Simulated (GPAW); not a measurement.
TaCuN2, 4 atoms in the cell. Symmetry: R-3m, No. 166, trigonal system. Conventional cell: a = 3.136 Å, b = 3.136 Å, c = 17.438 Å, α = 90.00°, β = 90.00°, γ = 120.00°. Ta (site symmetry -3m) has 6 N at 1.99 Å as nearest neighbours. Around Cu (site symmetry -3m) lie 2 N at 2.08 Å. N (site symmetry 3m) has 3 Ta at 1.99 Å and 1 Cu at 2.08 Å as nearest neighbours. 

* Program: GPAW 26.7.0
* Task: single point
* Functional: PBE
* Potentials or basis: GPAW PAW data sets (gpaw-data 1.2.1)
* Cutoff: 800 eV
* Basis: pw
* k mesh: 10 × 10 × 10
* Occupations: fermi-dirac, width 0.05 eV
* Spin: no spin polarisation
* Maxiter: 150

Potentials or basis: GPAW PAW data sets (gpaw-data 1.2.1), pw.

Run with:

```console
$ OMP_NUM_THREADS=1 python run.py
```

Hardware: 1 thread of Arm Neoverse V2 (shared host).

Question: Estimate the wall time of this run.

Answer: Wall time 9.6 min on 1 thread of Arm Neoverse V2 (shared host), peak memory 0.48 GiB. Counts: scf iterations 14, plane waves 2560, bands 33, k points 116.
